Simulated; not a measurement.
Set up this calculation, as the native input.

- Task: band structure
- Functional: HSE03
- Potentials or basis: built-in PAW
- Cutoff: 420 eV (not typed: the program's choice for these potentials)
- k mesh: 5 × 5 × 5
- Occupations: fermi-dirac, width 0.05 eV
- Spin: no spin polarisation
- Path: [["G", "X", "W", "K", "G", "L", "U", "W", "L", "K"], ["U", "X"]]
- Points for each segment of the path: 4

LuH2:

```
CELL_PARAMETERS angstrom
0.00000 2.51650 2.51650
2.51650 0.00000 2.51650
2.51650 2.51650 0.00000
ATOMIC_POSITIONS crystal
Lu 0.00000 0.00000 0.00000
H 0.75000 0.75000 0.75000
H 0.25000 0.25000 0.25000
```

These files were run (other wordings do the same):

input.yaml

```yaml
crystal:
  lattice:
    - [0.0, 2.5165, 2.5165]
    - [2.5165, 0.0, 2.5165]
    - [2.5165, 2.5165, 0.0]
  atoms:
    - { symbol: Lu, position: [0.0, 0.0, 0.0] }
    - { symbol: H, position: [0.75, 0.75, 0.75] }
    - { symbol: H, position: [0.25, 0.25, 0.25] }
hamiltonian:
  xc: { exchange: pbe, correlation: pbe, exx: { coeff: 0.25, omega: 0.3 } }
  pseudopotentials: { kind: paw }
kpoints:
  mp_grid: { grid: [5, 5, 5] }
  band_path:
    path:
      - [[0.0, 0.0, 0.0], [0.5, 0.0, 0.5], [0.5, 0.25, 0.75], [0.375, 0.375, 0.75], [0.0, 0.0, 0.0], [0.5, 0.5, 0.5], [0.625, 0.25, 0.625], [0.5, 0.25, 0.75], [0.5, 0.5, 0.5], [0.375, 0.375, 0.75]]
      - [[0.625, 0.25, 0.625], [0.5, 0.0, 0.5]]
    npoints: 4
scf:
  occupations: { method: fermi_dirac, width: 0.05 }
  n_extra_bands: 7
output:
  forces: true
  stress: true
  eigenvalues: true
  fatbands: false
```

Potentials or basis: built-in PAW.

Command:

```sh
$ dft run input.yaml --threads 2 --pin off --max-ram 5632MiB --backend cpu --events-out ev --progress --plain --runs-dir out
```

Results of the run:

| Property | Result |
| --- | --- |
| Pressure | -0.2 GPa |
| Band gap on the k mesh | none (metal or under the smearing width) |

Caveat: the k mesh is coarse (spacing up to 0.43 Å⁻¹), so the values aren't converged, least of all with exact exchange; spin-orbit coupling is left out, which moves the levels of the heavy elements; the PAW data sets come from PBE, with cores solved anew for the run's functional, which leaves a small shift of forces and pressure; the thresholds are loose for stress.

Wall time 47 s on 2 threads of AMD EPYC 9R45 96-Core Processor (Zen 5), with other jobs on the host, peak memory 0.77 GiB.
